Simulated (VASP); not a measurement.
# SnAu (Yuanjiangite) (P6_3/mmc) in VASP: notebook, part 3 of 3

VASP 6.6.1.

## 5. Band structure, LDA

The input, INCAR:

```
SYSTEM = SnAu
PREC     = Accurate       ! precision mode
ENCUT    = 520            ! plane-wave cutoff, eV
EDIFF    = 1E-7           ! SCF threshold, eV
ISMEAR   = 1              ! smearing method
SIGMA    = 0.1            ! smearing width, eV
LREAL    = .False.        ! projectors in reciprocal space
LASPH    = .True.         ! aspherical terms in the spheres
NELM     = 80             ! most SCF steps
ALGO     = Normal         ! electronic algorithm
ISIF     = 2              ! what is computed and relaxed
LWAVE    = .False.        ! write WAVECAR
LCHARG   = .False.        ! write CHGCAR
LMAXMIX  = 4              ! l up to which the mixer works
GGA      = CA             ! functional
NBANDS   = 33             ! bands
KPAR     = 4
```

The input, KPOINTS:

```
regular mesh
0
Gamma
  12 12 7
  0 0 0
```

The input, POSCAR:

```
SnAu                                    
1.0
    4.3282959393      0.0000000000      0.0000000000
   -2.1641479697      3.7484142385      0.0000000000
    0.0000000000      0.0000000000      5.5630062730
  Sn              Au            
     2     2
Direct
     0.3333333332999970    0.6666666667000030    0.2500000000000000
     0.6666666667000030    0.3333333332999970    0.7500000000000000
     0.0000000000000000    0.0000000000000000    0.0000000000000000
     0.0000000000000000    0.0000000000000000    0.5000000000000000
```

KPOINTS_OPT is that of step 3.

Potentials or basis: VASP PAW LDA potentials, release 64 (Sn_d, Au).

On the command line:

```
> cat potpaw_LDA.64/Sn_d/POTCAR potpaw_LDA.64/Au/POTCAR > POTCAR
> mpirun -np 4 vasp_std > vasp.out
```

It took 52 s on 4 MPI ranks of Intel Xeon 6975P-C (Granite Rapids), shared host; peak memory 0.41 GiB.

It converged, with:

| Quantity | Value |
| --- | --- |
| Free energy | -18.6434 eV |
| Pressure | -2.3 GPa |
| Band gap along the path | none (metal or under the smearing width) |

Stress tensor (GPa, compression positive):
```
-2.27  0.00  0.00
 0.00 -2.27  0.00
 0.00  0.00 -2.39
```

Levels at the corners of the path, in eV from the Fermi level:
```csv
point,band 22,band 23,band 24,band 25,band 26,band 27,band 28,band 29
Γ,-3.82,-0.97,0.87,0.87,2.89,2.92,3.30,3.30
M,-3.81,-2.17,-1.87,-1.85,-1.23,0.70,3.67,4.71
M,-3.81,-2.17,-1.87,-1.85,-1.23,0.70,3.67,4.71
K,-3.86,-3.86,-1.34,-0.21,-0.21,0.91,0.91,1.44
K,-3.86,-3.86,-1.34,-0.21,-0.21,0.91,0.91,1.44
Γ,-3.82,-0.97,0.87,0.87,2.89,2.92,3.30,3.30
Γ,-3.82,-0.97,0.87,0.87,2.89,2.92,3.30,3.30
A,-4.85,-0.02,-0.02,2.53,2.53,2.53,2.53,4.65
A,-4.85,-0.02,-0.02,2.53,2.53,2.53,2.53,4.65
L,-4.47,-3.92,-3.92,0.55,0.55,1.62,1.62,4.67
L,-4.47,-3.92,-3.92,0.55,0.55,1.62,1.62,4.67
H,-4.71,-3.31,-3.31,-2.27,-2.27,4.90,4.90,5.82
H,-4.71,-3.31,-3.31,-2.27,-2.27,4.90,4.90,5.82
A,-4.85,-0.02,-0.02,2.53,2.53,2.53,2.53,4.65
L,-4.47,-3.92,-3.92,0.55,0.55,1.62,1.62,4.67
M,-3.81,-2.17,-1.87,-1.85,-1.23,0.70,3.67,4.71
K,-3.86,-3.86,-1.34,-0.21,-0.21,0.91,0.91,1.44
H,-4.71,-3.31,-3.31,-2.27,-2.27,4.90,4.90,5.82
```

Caveat: spin-orbit coupling is left out, which moves the levels of the heavy elements.

## 6. Band structure, r2SCAN

INCAR, as its differences from that of step 5:

```diff
@@ -14,3 +14,4 @@
 LMAXMIX  = 4              ! l up to which the mixer works
-GGA      = CA             ! functional
+METAGGA  = R2SCAN         ! meta-GGA
+LMIXTAU  = .True.       
 NBANDS   = 33             ! bands
```

KPOINTS is that of step 5.

POSCAR is that of step 5.

KPOINTS_OPT is that of step 5.

Potentials or basis: VASP PAW PBE potentials, release 64 (Sn_d, Au).

On the command line:

```
> cat potpaw_PBE.64/Sn_d/POTCAR potpaw_PBE.64/Au/POTCAR > POTCAR
> mpirun -np 4 vasp_std > vasp.out
```

It took 3.1 min on 4 MPI ranks of Intel Xeon 6975P-C (Granite Rapids), shared host; peak memory 0.43 GiB.

The run converged. Its results:

```
Free energy             : -151.2040 eV
Pressure                : 1.9 GPa
Band gap along the path : none (metal or under the smearing width)
```

Stress tensor (GPa, compression positive):
```
1.69 0.00 0.00
0.00 1.69 0.00
0.00 0.00 2.42
```

Levels at the corners of the path, in eV from the Fermi level:
```csv
point,band 23,band 24,band 25,band 26,band 27,band 28
Γ,-1.09,0.85,0.85,3.19,3.26,3.45
M,-2.25,-2.01,-2.00,-1.16,0.67,3.90
M,-2.25,-2.01,-2.00,-1.16,0.67,3.90
K,-4.14,-1.42,-0.29,-0.29,1.08,1.08
K,-4.14,-1.42,-0.29,-0.29,1.08,1.08
Γ,-1.09,0.85,0.85,3.19,3.26,3.45
Γ,-1.09,0.85,0.85,3.19,3.26,3.45
A,0.13,0.13,2.62,2.62,2.62,2.62
A,0.13,0.13,2.62,2.62,2.62,2.62
L,-4.15,-4.15,0.52,0.52,1.77,1.77
L,-4.15,-4.15,0.52,0.52,1.77,1.77
H,-3.47,-3.47,-2.44,-2.44,5.17,5.17
H,-3.47,-3.47,-2.44,-2.44,5.17,5.17
A,0.13,0.13,2.62,2.62,2.62,2.62
L,-4.15,-4.15,0.52,0.52,1.77,1.77
M,-2.25,-2.01,-2.00,-1.16,0.67,3.90
K,-4.14,-1.42,-0.29,-0.29,1.08,1.08
H,-3.47,-3.47,-2.44,-2.44,5.17,5.17
```

Caveat: the PAW data sets were made with another functional, which shifts forces and pressure a little; spin-orbit coupling is left out, which moves the levels of the heavy elements.

## 7. The runs side by side

| task | level | potentials or basis | spin | k mesh for the DOS | occupations for the DOS | pressure (GPa) |
| --- | --- | --- | --- | --- | --- | --- |
| band structure | PBEsol | VASP PAW PBE potentials, release 64 (Sn_d, Au) | off | - | - | -0.1 |
| band structure | PBEsol | VASP PAW PBE potentials, release 64 (Sn_d, Au) | SOC, no magnetisation | - | - | -0.7 |
| density of states | PBEsol | VASP PAW PBE potentials, release 64 (Sn_d, Au) | off | 18 × 18 × 11 | tetrahedron | - |
| band structure | LDA | VASP PAW LDA potentials, release 64 (Sn_d, Au) | off | - | - | -2.3 |
| band structure | r2SCAN | VASP PAW PBE potentials, release 64 (Sn_d, Au) | off | - | - | 1.9 |

Alike in all rows: cell as given; k mesh 12 × 12 × 7; cutoff (eV) 520; smearing methfessel-paxton 0.1 eV.

Caveats: the PAW data sets were made with another functional, which shifts forces and pressure a little (some runs); spin-orbit coupling is left out, which moves the levels of the heavy elements (some runs); tetrahedron occupations give inexact forces and stress in metals (some runs).

Absolute energies hang on the potentials; compare differences alone.
